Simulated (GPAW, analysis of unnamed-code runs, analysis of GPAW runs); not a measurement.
**Be on a Cd site in CdTe: local vibrational mode, LDA (GPAW)**

How near does this set-up come to the measured local vibrational mode? Subject: Be on a Cd site in CdTe. Set-up: LDA, plane waves 500 eV, 32-site cell, LDA lattice, k: 2x2x2 shifted. The model is a cell of 32 host atoms with 1 Cd taken out and 1 Be put in. The frequencies come from force constants among the defect atom and its neighbours, with the masses of the isotopes named. A local or semilocal functional is the cheapest first rung.

**The experiment.** Threefold local mode of Be: 390 cm⁻¹ at 300 K, by near-resonant Raman scattering (“Vibrational and mechanical properties of the highly mismatched (Cd,Be)Te semiconductor alloy : Experiment and ab initio calculations”, 2023, arxiv:2303.01780). The calculation is set beside it at the end.

Main program and level: GPAW 26.7.0; GPAW plane-wave PAW DFT, LDA; relaxation of all atoms of a defect supercell.

### 1. The structure

The cell holds 32 atoms: 15 Cd, 1 Be and 16 Te. Cell: a = 11.068 Å, b = 11.068 Å, c = 11.068 Å, α = 109.5°, β = 109.5°, γ = 109.5°. It derives from CdTe (space group F-43m). Nearest the centre at fractional (0.250, 0.500, 0.250): Be7 at 0.00 Å, Te22 at 2.77 Å, Te28 at 2.77 Å, Te19 at 2.77 Å, Te23 at 2.77 Å, Cd2 at 4.52 Å, Cd6 at 4.52 Å, Cd4 at 4.52 Å.

The host's primitive cell comes from a first run (GPAW plane-wave PAW DFT, LDA; relaxation of cell and atoms of a defect-free cell): vectors of 4.519, 4.519 and 4.519 Å. That is 32.62 Å³ an atom, 4.1 % under the diffraction cell's volume. The supercell is built on it.

### 2. Relaxation, charge 0

Every later number rests on the structure around the defect, so the atoms are relaxed at the host's lattice first.

File run.py:

```python
import numpy as np
from ase.io import read, write
from ase.parallel import parprint, world
from gpaw import GPAW, PW
from ase.optimize import BFGS

atoms = read('POSCAR')
calc = GPAW(mode=PW(500),
            xc='LDA',
            kpts={'size': (2, 2, 2), 'gamma': False},
            occupations={'name': 'fermi-dirac', 'width': 0.01},
            nbands=147,
            convergence={'density': 1e-05, 'forces': 0.001},
            maxiter=150,
            symmetry={'point_group': False},
            txt='gpaw.txt')
atoms.calc = calc
opt = BFGS(atoms, trajectory='relax.traj', logfile='-')
done = opt.run(fmax=0.01, steps=80)
parprint('Converged:', done)
energy = atoms.get_potential_energy()
forces = atoms.get_forces()
parprint(f'Energy: {energy:.6f} eV, largest force {np.linalg.norm(forces, axis=1).max():.4f} eV/A')
calc.write('gs.gpw')
write('final.xyz', atoms)
for s in range(calc.get_number_of_spins()):
    parprint('Levels (eV), spin', s, calc.get_eigenvalues(kpt=0, spin=s)[-16:].round(3))
```

File POSCAR:

```
Cd Be Cd Te
 1.0000000000000000
    -6.3903124363864983    6.3903124363864983   -6.3903124363864903
     6.3903124363864983    6.3903124363864983    6.3903124363864903
     6.3903124363864983   -6.3903124363864983   -6.3903124363864894
 Cd  Be  Cd  Te 
   6   1   9  16
Direct
 -0.0000000000000000  0.0000000000000000 -0.0000000000000000
  0.0000000000000001  0.2500000000000000  0.7500000000000001
 -0.0000000000000000  0.5000000000000000  0.5000000000000000
  0.0000000000000001  0.7500000000000000  0.2500000000000001
  0.2500000000000002  0.0000000000000000  0.7500000000000001
  0.2500000000000000  0.2500000000000000  0.5000000000000000
  0.2500000000000000  0.5000000000000000  0.2500000000000000
  0.2500000000000000  0.7500000000000000 -0.0000000000000000
  0.5000000000000000  0.0000000000000000  0.5000000000000000
  0.5000000000000000  0.2500000000000000  0.2500000000000000
  0.5000000000000000  0.5000000000000000 -0.0000000000000000
  0.5000000000000001  0.7500000000000000  0.7500000000000001
  0.7500000000000000  0.0000000000000000  0.2500000000000000
  0.7499999999999999  0.2500000000000000 -0.0000000000000000
  0.7500000000000001  0.5000000000000000  0.7500000000000001
  0.7500000000000000  0.7500000000000000  0.5000000000000000
 -0.0000000000000004  0.0000000004240992  0.7499999999999996
 -0.0000000000000004  0.2500000004240992  0.4999999999999996
 -0.0000000000000005  0.5000000004240992  0.2499999999999995
 -0.0000000000000006  0.7500000004240992 -0.0000000000000006
  0.2499999999999996  0.0000000004240992  0.4999999999999996
  0.2499999999999995  0.2500000004240992  0.2499999999999995
  0.2499999999999997  0.5000000004240993 -0.0000000000000005
  0.2499999999999997  0.7500000004240992  0.7499999999999997
  0.4999999999999995  0.0000000004240992  0.2499999999999995
  0.4999999999999996  0.2500000004240993 -0.0000000000000005
  0.4999999999999996  0.5000000004240992  0.7499999999999996
  0.4999999999999996  0.7500000004240992  0.4999999999999996
  0.7499999999999996  0.0000000004240992 -0.0000000000000006
  0.7499999999999996  0.2500000004240992  0.7499999999999996
  0.7499999999999996  0.5000000004240992  0.4999999999999996
  0.7499999999999996  0.7500000004240992  0.2499999999999995
```

Started as:

```console
OMP_NUM_THREADS=1 mpirun -n 4 gpaw python run.py > stdout
```

Output:

```text
__  _  _
 | _ |_)|_||  |
 |__||  | ||/\| - 26.7.0

Input parameters:
  mode=PW(ecut=500.0),
  convergence={'density': 1e-05, 'forces': 0.001},
  kpts=MonkhorstPack(size=(2, 2, 2), gamma=False),
  maxiter=150,
  nbands=147,
  occupations=Occupations(name='fermi-dirac', width=0.01),
  symmetry=Symmetry(point_group=False),
  xc=XC(name='LDA')

Diagonalizing LCAO Hamiltonian
Converting LCAO to pw mode

                                    Te
                                 Cd

                                       Cd
                            Te
                         Cd
                              Te  Te
                               Be
                     TCd            TCd
                  Cd       Te    Cd
                                          Te
                        Cd      Te     Cd
             Te             TCd
                   Te             Te
                                   Cd
                Cd       Te    Cd
                      Cd
                           Te Te
                            Cd

Atoms  # Å, Bohr magnetons
|    | symbol |         x |         y |         z |    initial magnetic moments |
|----|--------|-----------|-----------|-----------|-----------------------------|
|  0 |     Cd |  0.000000 |  0.000000 |  0.000000 | ( 0.0000,  0.0000,  0.0000) |
|  1 |     Cd |  6.390312 | -3.195156 | -3.195156 | ( 0.0000,  0.0000,  0.0000) |
|  2 |     Cd |  6.390312 |  0.000000 |  0.000000 | ( 0.0000,  0.0000,  0.0000) |
|  3 |     Cd |  6.390312 |  3.195156 |  3.195156 | ( 0.0000,  0.0000,  0.0000) |
|  4 |     Cd |  3.195156 | -3.195156 | -6.390312 | ( 0.0000,  0.0000,  0.0000) |
|  5 |     Cd |  3.195156 |  0.000000 | -3.195156 | ( 0.0000,  0.0000,  0.0000) |
|  6 |     Be |  3.195156 |  3.195156 |  0.000000 | ( 0.0000,  0.0000,  0.0000) |
|  7 |     Cd |  3.195156 |  6.390312 |  3.195156 | ( 0.0000,  0.0000,  0.0000) |
|  8 |     Cd |  0.000000 |  0.000000 | -6.390312 | ( 0.0000,  0.0000,  0.0000) |
|  9 |     Cd |  0.000000 |  3.195156 | -3.195156 | ( 0.0000,  0.0000,  0.0000) |
| 10 |     Cd |  0.000000 |  6.390312 |  0.000000 | ( 0.0000,  0.0000,  0.0000) |
| 11 |     Cd |  6.390312 |  3.195156 | -3.195156 | ( 0.0000,  0.0000,  0.0000) |
| 12 |     Cd | -3.195156 |  3.195156 | -6.390312 | ( 0.0000,  0.0000,  0.0000) |
| 13 |     Cd | -3.195156 |  6.390312 | -3.195156 | ( 0.0000,  0.0000,  0.0000) |
| 14 |     Cd |  3.195156 |  3.195156 | -6.390312 | ( 0.0000,  0.0000,  0.0000) |
| 15 |     Cd |  3.195156 |  6.390312 | -3.195156 | ( 0.0000,  0.0000,  0.0000) |
| 16 |     Te |  4.792734 | -4.792734 | -4.792734 | ( 0.0000,  0.0000,  0.0000) |
| 17 |     Te |  4.792734 | -1.597578 | -1.597578 | ( 0.0000,  0.0000,  0.0000) |
| 18 |     Te |  4.792734 |  1.597578 |  1.597578 | ( 0.0000,  0.0000,  0.0000) |
| 19 |     Te |  4.792734 |  4.792734 |  4.792734 | ( 0.0000,  0.0000,  0.0000) |
| 20 |     Te |  1.597578 | -1.597578 | -4.792734 | ( 0.0000,  0.0000,  0.0000) |
| 21 |     Te |  1.597578 |  1.597578 | -1.597578 | ( 0.0000,  0.0000,  0.0000) |
| 22 |     Te |  1.597578 |  4.792734 |  1.597578 | ( 0.0000,  0.0000,  0.0000) |
| 23 |     Te |  7.987891 |  1.597578 | -1.597578 | ( 0.0000,  0.0000,  0.0000) |
| 24 |     Te | -1.597578 |  1.597578 | -4.792734 | ( 0.0000,  0.0000,  0.0000) |
| 25 |     Te | -1.597578 |  4.792734 | -1.597578 | ( 0.0000,  0.0000,  0.0000) |
| 26 |     Te |  4.792734 |  1.597578 | -4.792734 | ( 0.0000,  0.0000,  0.0000) |
| 27 |     Te |  4.792734 |  4.792734 | -1.597578 | ( 0.0000,  0.0000,  0.0000) |
| 28 |     Te | -4.792734 |  4.792734 | -4.792734 | ( 0.0000,  0.0000,  0.0000) |
| 29 |     Te |  1.597578 |  1.597578 | -7.987891 | ( 0.0000,  0.0000,  0.0000) |
| 30 |     Te |  1.597578 |  4.792734 | -4.792734 | ( 0.0000,  0.0000,  0.0000) |
| 31 |     Te |  1.597578 |  7.987891 | -1.597578 | ( 0.0000,  0.0000,  0.0000) |

Unit cell  # Å
| periodic |         x |         y |         z |   lengths |     angles |
|----------|-----------|-----------|-----------|-----------|------------|
|      yes | -6.390312 |  6.390312 | -6.390312 | 11.068346 | 109.471221 |
|      yes |  6.390312 |  6.390312 |  6.390312 | 11.068346 | 109.471221 |
|      yes |  6.390312 | -6.390312 | -6.390312 | 11.068346 | 109.471221 |

Number of symmetries: 1
Symmetry operations  # r_c * U_cc + t_c -> r_c
|   | kind |            matrix            |
|---|------|------------------------------|
| 0 |  E   |  1, 0, 0,  0, 1, 0,  0, 0, 1 |

BZ-sampling:
  Number of BZ points: 8
  Number of IBZ points: 4

  Monkhorst-Pack size: [2, 2, 2]
  Monkhorst-Pack shift: [0, 0, 0]

K-points  # in reciprocal-cell coordinates
|   |                                coordinates |     weight |
|---|--------------------------------------------|------------|
| 0 | (  0.25000000,  -0.25000000,  -0.25000000) | 0.25000000 |
| 1 | (  0.25000000,  -0.25000000,   0.25000000) | 0.25000000 |
| 2 | (  0.25000000,   0.25000000,  -0.25000000) | 0.25000000 |
| 3 | (  0.25000000,   0.25000000,   0.25000000) | 0.25000000 |

Plane wave coefficients: 26548
Cutoff: 500.0 eV

Spin-components: 1 (collinear spins)
Bands:           147
Projectors:      173
Spin-degeneracy: 2
Datatype:        complex128

Density:
  Valence electrons: 278.0
  Components: 1
  Grid points: [60 60 60]
  Charge: 0.0  # |e|

Potential:
  Grid points: [60 60 60]

species:
  Cd:
    name:    Cadmium
    Z:       48.0
    valence: 12
    core:    36
    charge:  0.0  # [|e|]
    compensation charges:
      type: gauss
      rc: 0.38  # [Å]
      lmax: 2
    cutoffs:
      filter: 2.12  # [Å]
      core: 2.62  # [Å]
    projectors
    | kind |    occ | energy [eV] | rcut [Å] |
    |------|--------|-------------|----------|
    |   5s |  2.000 |      -5.950 |    1.191 |
    |   5p |  0.000 |      -1.328 |    1.228 |
    |   4d | 10.000 |     -11.904 |    1.164 |
    |    s |        |      21.261 |    1.191 |
    |    p |        |      25.883 |    1.228 |
    |    d |        |      15.307 |    1.164 |

    Using partial waves for Cd as LCAO basis

  Be:
    name:    Beryllium
    Z:       4.0
    valence: 2
    core:    2
    charge:  0.0  # [|e|]
    compensation charges:
      type: gauss
      rc: 0.25  # [Å]
      lmax: 2
    cutoffs:
      filter: 1.42  # [Å]
      core: 1.84  # [Å]
    projectors
    | kind |    occ | energy [eV] | rcut [Å] |
    |------|--------|-------------|----------|
    |   2s |  2.000 |      -5.600 |    0.794 |
    |   2p |  0.000 |      -2.099 |    0.794 |
    |    s |        |      21.612 |    0.794 |

    Using partial waves for Be as LCAO basis

  Te:
[...]
Unit cell  # Å
| periodic |         x |         y |         z |   lengths |     angles |
|----------|-----------|-----------|-----------|-----------|------------|
|      yes | -6.390312 |  6.390312 | -6.390312 | 11.068346 | 109.471221 |
|      yes |  6.390312 |  6.390312 |  6.390312 | 11.068346 | 109.471221 |
|      yes |  6.390312 | -6.390312 | -6.390312 | 11.068346 | 109.471221 |

Initialization done in: 2.238 s

convergence criteria:
- Maximum integral of absolute [dens]ity change: 1e-05 electrons / valence electron
- Maximum change in the atomic [forces] across last 2 cycles: 0.001 eV/Ang OR
Maximum error relative to the maximum force is below inf
- Maximum [total energy] change in last 3 cyles: 0.0005 eV / valence electron
- Maximum integral of absolute [eigenst]ate change: 4e-08 eV^2 / valence electron
maximum number of iterations: 150

SCF iterations
|iter     | |      energy | eigst |  dens |force |
|---------|-|-------------|-------|-------|------|
|iter:   1| | -103.534092c| -4.79 |       |      |
|iter:   2| | -103.534061c| -6.37 | -3.84 |      |
|iter:   3| | -103.533992c| -5.86 | -3.90 |      |
|iter:   4| | -103.533991c| -6.87 | -4.33 |      |
|iter:   5| | -103.533991c| -7.65c| -4.60 |      |
|iter:   6| | -103.533991c| -7.81c| -4.97 |      |
|iter:   7| | -103.533991c| -8.15c| -5.61c|-2.26 |
|iter:   8| | -103.533991c| -8.63c| -5.89c|-3.69c|

Converged in 8 steps
SCF loop duration: 51.337 s (6.417 s/step)
Energy contributions relative to reference atoms: (reference = -5235132.626516)

Energy contributions:
  Kinetic:         253.569163
  Coulomb:        -232.191730
  Zero:              3.379299
  External:          0.000000
  Xc:             -128.290722
  Entropy:          -0.000000
  Spinorbit:         0.000000
  ----------------------------
  Free energy:    -103.533991
  Extrapolated:   -103.533991

dipole moment: (42.460311, 42.460277, 300.584115)  # |e|*Ang

Fermi level: 4.459
Eigenvalues  # (at kpt = [0.250, -0.250, -0.250])
| band index |      eig [eV] | occ [0-2] |
|------------|---------------|-----------|
[...]
|        ... |               |           |
[...]
Gap: 2.241 eV
Transition (v -> c):
  (s=0, k=2, n=138, [0.25, 0.25, -0.25]) -> (s=0, k=3, n=139, [0.25, 0.25, 0.25])
Direct/indirect transitions are different
Direct gap: 2.244 eV
Transition at: (s=0, k=3, n=138, [0.25, 0.25, 0.25])

Forces  # eV/Ang
|        x |        y |        z |
|----------|----------|----------|
[...]
Te
                                 Cd

                                       Cd
                             Te
                          Cd
                              Te  Te
                               Be
                     TCd            TCd
                  Cd       Te    Cd
                        Cd             Cd Te
                                Te
             Te             TeCd
                   Te
                                  TCd
                Cd       Te    Cd
                     Cd
                              Te
                          TeCd

Atoms  # Å, Bohr magnetons
|    | symbol |         x |         y |         z |    initial magnetic moments |
|----|--------|-----------|-----------|-----------|-----------------------------|
[...]
|  6 |     Be |  3.195156 |  3.195156 | -0.000000 | ( 0.0000,  0.0000,  0.0000) |
[...]
|  8 |     Cd | -0.058989 | -0.058988 | -6.388747 | ( 0.0000,  0.0000,  0.0000) |
|  9 |     Cd |  0.058989 |  3.196721 | -3.136168 | ( 0.0000,  0.0000,  0.0000) |
| 10 |     Cd |  0.058989 |  6.331324 | -0.001565 | ( 0.0000,  0.0000,  0.0000) |
| 11 |     Cd |  6.331323 |  3.193591 | -3.136168 | ( 0.0000,  0.0000,  0.0000) |
| 12 |     Cd | -3.195156 |  3.195156 | -6.390312 | ( 0.0000,  0.0000,  0.0000) |
| 13 |     Cd | -3.196721 |  6.449301 | -3.254145 | ( 0.0000,  0.0000,  0.0000) |
| 14 |     Cd |  3.195156 |  3.195156 | -6.390313 | ( 0.0000,  0.0000,  0.0000) |
| 15 |     Cd |  3.193591 |  6.331323 | -3.136168 | ( 0.0000,  0.0000,  0.0000) |
[...]
| 24 |     Te | -1.570193 |  1.613343 | -4.765350 | ( 0.0000,  0.0000,  0.0000) |
| 25 |     Te | -1.613344 |  4.820119 | -1.624962 | ( 0.0000,  0.0000,  0.0000) |
| 26 |     Te |  4.820118 |  1.570195 | -4.808501 | ( 0.0000,  0.0000,  0.0000) |
| 27 |     Te |  4.627706 |  4.627706 | -1.432549 | ( 0.0000,  0.0000,  0.0000) |
| 28 |     Te | -4.820119 |  4.776969 | -4.765350 | ( 0.0000,  0.0000,  0.0000) |
| 29 |     Te |  1.570195 |  1.570195 | -7.972124 | ( 0.0000,  0.0000,  0.0000) |
| 30 |     Te |  1.570195 |  4.820118 | -4.808501 | ( 0.0000,  0.0000,  0.0000) |
| 31 |     Te |  1.570194 |  8.003656 | -1.624962 | ( 0.0000,  0.0000,  0.0000) |

Unit cell  # Å
| periodic |         x |         y |         z |   lengths |     angles |
|----------|-----------|-----------|-----------|-----------|------------|
|      yes | -6.390312 |  6.390312 | -6.390312 | 11.068346 | 109.471221 |
|      yes |  6.390312 |  6.390312 |  6.390312 | 11.068346 | 109.471221 |
|      yes |  6.390312 | -6.390312 | -6.390312 | 11.068346 | 109.471221 |

Initialization done in: 2.389 s

convergence criteria:
- Maximum integral of absolute [dens]ity change: 1e-05 electrons / valence electron
- Maximum change in the atomic [forces] across last 2 cycles: 0.001 eV/Ang OR
Maximum error relative to the maximum force is below inf
- Maximum [total energy] change in last 3 cyles: 0.0005 eV / valence electron
- Maximum integral of absolute [eigenst]ate change: 4e-08 eV^2 / valence electron
maximum number of iterations: 150

SCF iterations
|iter     | |      energy | eigst |  dens |force |
|---------|-|-------------|-------|-------|------|
|iter:   1| | -103.534120c| -5.29 |       |      |
|iter:   2| | -103.534115c| -6.89 | -4.03 |      |
|iter:   3| | -103.534101c| -6.74 | -4.09 |      |
|iter:   4| | -103.534098c| -7.11 | -4.41 |      |
|iter:   5| | -103.534098c| -7.90c| -4.78 |      |
|iter:   6| | -103.534098c| -8.10c| -5.10c|-2.16 |
|iter:   7| | -103.534098c| -8.46c| -5.74c|-3.82c|

Converged in 7 steps
SCF loop duration: 44.577 s (6.368 s/step)
Energy contributions relative to reference atoms: (reference = -5235132.626516)

Energy contributions:
  Kinetic:         253.605165
  Coulomb:        -232.222214
  Zero:              3.379298
  External:          0.000000
  Xc:             -128.296348
  Entropy:          -0.000000
  Spinorbit:         0.000000
  ----------------------------
  Free energy:    -103.534098
  Extrapolated:   -103.534098

dipole moment: (42.460778, 42.460747, 300.591906)  # |e|*Ang

Fermi level: 4.459
Eigenvalues  # (at kpt = [0.250, -0.250, -0.250])
| band index |      eig [eV] | occ [0-2] |
|------------|---------------|-----------|
[...]
|        ... |               |           |
[...]
|        139 |         5.687 |     0.000 |
|        140 |         5.925 |     0.000 |
|        141 |         6.105 |     0.000 |
|        142 |         6.128 |     0.000 |
|        143 |         6.128 |     0.000 |
|        144 |         6.220 |     0.000 |
|        145 |         6.624 |     0.000 |
|        146 |         6.624 |     0.000 |

Gap: 2.242 eV
Transition (v -> c):
  (s=0, k=2, n=138, [0.25, 0.25, -0.25]) -> (s=0, k=3, n=139, [0.25, 0.25, 0.25])
Direct/indirect transitions are different
Direct gap: 2.245 eV
Transition at: (s=0, k=3, n=138, [0.25, 0.25, 0.25])

Forces  # eV/Ang
|        x |        y |        z |
|----------|----------|----------|
[...]
| -0.00459 | -0.00121 | -0.00458 |  # Te  24
|  0.00121 | -0.00459 |  0.00458 |  # Te  25
| -0.00458 |  0.00458 |  0.00123 |  # Te  26
| -0.00173 | -0.00173 |  0.00173 |  # Te  27
|  0.00459 |  0.00122 | -0.00458 |  # Te  28
|  0.00458 |  0.00458 | -0.00123 |  # Te  29
|  0.00458 | -0.00458 |  0.00123 |  # Te  30
|  0.00459 | -0.00121 |  0.00458 |  # Te  31

# Writing to gs.gpw (mode='')
```

It took 18 min on 4 MPI ranks of AMD EPYC 9R45, shared host; peak memory 3.3 GiB.

The steps of the relaxation:

```csv
step,energy less that of the first step (eV)
0,0.0000
1,-0.0806
2,-0.6434
3,-0.6687
4,-0.6878
5,-0.7843
6,-0.7856
7,-0.7876
8,-0.7898
9,-0.7910
10,-0.7918
11,-0.7926
12,-0.7941
13,-0.7958
14,-0.7970
15,-0.7973
16,-0.7974
17,-0.7975
```

The atoms that moved most (Å):

```csv
atom,dx,dy,dz,length
Te19,-0.165,0.165,-0.165,0.286
Te28,-0.165,-0.165,0.165,0.286
Te23,0.165,-0.165,-0.165,0.286
Te22,0.165,0.165,0.165,0.286
Cd8,0.002,-0.059,-0.059,0.083
Cd6,0.002,0.059,0.059,0.083
Cd14,-0.002,0.059,-0.059,0.083
Cd10,0.059,0.002,0.059,0.083
```

Final coordinates:

```xyz
32
Lattice="-6.3903 6.3903 -6.3903 6.3903 6.3903 6.3903 6.3903 -6.3903 -6.3903" Properties=species:S:1:pos:R:3 pbc="T T T"
Cd    0.0590    0.0590    0.0016
Cd    6.4493   -3.1967   -3.2541
Cd    6.3313    0.0590   -0.0016
Cd    6.3313    3.1967    3.1362
Cd    3.1952   -3.1952   -6.3903
Cd    3.1967    0.0590   -3.1362
Be    3.1952    3.1952    0.0000
Cd    3.1967    6.3313    3.1362
Cd   -0.0590   -0.0590   -6.3887
Cd    0.0590    3.1967   -3.1362
Cd    0.0590    6.3313   -0.0016
Cd    6.3313    3.1936   -3.1362
Cd   -3.1952    3.1952   -6.3903
Cd   -3.1967    6.4493   -3.2541
Cd    3.1952    3.1952   -6.3903
Cd    3.1936    6.3313   -3.1362
Te    4.7770   -4.8201   -4.7654
Te    4.8201   -1.6133   -1.6250
Te    4.6277    1.7626    1.4325
Te    4.8201    4.8201    4.8085
Te    1.6133   -1.5702   -4.7654
Te    1.7626    1.7626   -1.4325
Te    1.7626    4.6277    1.4325
Te    8.0037    1.5702   -1.6250
Te   -1.5702    1.6133   -4.7654
Te   -1.6133    4.8201   -1.6250
Te    4.8201    1.5702   -4.8085
Te    4.6277    4.6277   -1.4325
Te   -4.8201    4.7770   -4.7654
Te    1.5702    1.5702   -7.9721
Te    1.5702    4.8201   -4.8085
Te    1.5702    8.0037   -1.6250
```

Neighbours of Be7 at the end:

```csv
atom,distance (Å)
Te28,2.481
Te22,2.481
Te19,2.481
Te23,2.481
Cd6,4.435
Cd10,4.435
Cd16,4.435
Cd12,4.435
Cd14,4.435
Cd2,4.435
Cd8,4.435
Cd4,4.435
Cd1,4.435
Cd11,4.435
Cd3,4.435
Cd9,4.435
```

First to last step the energy falls by 0.798 eV; the largest move, 0.29 Å, is that of Te19 and 3 other atoms alike.

[end of part 1 of 2]

[Logs are printed without paths, hosts, clocks, repeated set-up lines and the standing remarks that a program may print on its own settings, such as how far it seeks lower states.]

[Hosts, paths, dates, database ids (printed as entryN), source tags and the programs' standing remarks are cut or masked in the printed files.]

[For some hosts the program warned that the k-mesh of the response run may be too coarse for force constants and the static dielectric constant; such warnings are not shown here.]
